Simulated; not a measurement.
Crystal: SnS.

```xyz
8
Lattice="11.2000 0.0000 0.0000 0.0000 3.9870 0.0000 0.0000 0.0000 4.3340" Properties=species:S:1:pos:R:3 pbc="T T T"
Sn    9.8627    2.9903    3.8148
Sn    6.9373    0.9968    1.6478
Sn    4.2627    2.9903    2.6862
Sn    1.3373    0.9968    0.5192
S     1.6710    2.9903    2.2567
S     3.9290    0.9968    0.0897
S     7.2710    2.9903    4.2443
S     9.5290    0.9968    2.0773
```

```yaml
Program: an electronic-structure code
Task: relaxation of cell and atoms
Functional: BPBE
Potentials_or_basis: built-in PAW
Cutoff: "420 eV (not typed: the program's choice for these potentials)"
k_mesh: 3 × 7 × 6
Occupations: fermi-dirac, width 0.05 eV
Spin: no spin polarisation
```

At the start: volume 24.19 Å³/atom.

Q: How do energy, volume and symmetry change on relaxing?

A: It ends after 6 steps and the volume is 25.54 Å³/atom (+5.6 %); space group Pnma (No. 62, to 0.05 Å).

Step by step:
```csv
step,energy change (eV),largest force (eV/Å),volume (Å³)
1,0.0000,0.1246,193.53
2,-0.0547,0.0073,204.56
3,-0.0550,0.0202,204.22
4,-0.0552,0.0133,204.24
5,-0.0554,0.0057,204.33
6,-0.0574,0.0062,204.33
```

Final structure:
```xyz
8
Lattice="11.4407 0.0000 0.0000 0.0000 4.0252 0.0000 0.0000 0.0000 4.4370" Properties=species:S:1:pos:R:3 pbc="T T T"
Sn   10.0498    3.0189    3.8692
Sn    7.1113    1.0063    1.6508
Sn    4.3294    3.0189    2.7862
Sn    1.3909    1.0063    0.5677
S     1.7164    3.0189    2.3172
S     4.0039    1.0063    0.0987
S     7.4368    3.0189    4.3382
S     9.7243    1.0063    2.1198
```

Caveat: the plane-wave basis is chosen anew once the cell has moved, so the energies of steps on either side of that aren't comparable; the PAW data sets come from PBE, with cores solved anew for the run's functional, which leaves a small shift of forces and pressure.

Time and hardware: the BPBE cell relaxation behind this (8 atoms in its input) took 82 s of wall time on 2 threads of Arm Neoverse V1, with a peak memory of 0.6 GiB. The command was `dft run input.yaml --threads 2 --pin off --max-ram 5120MiB --backend cpu --events-out ev --progress --plain --runs-dir out`. The host was shared, and the program was a development build.
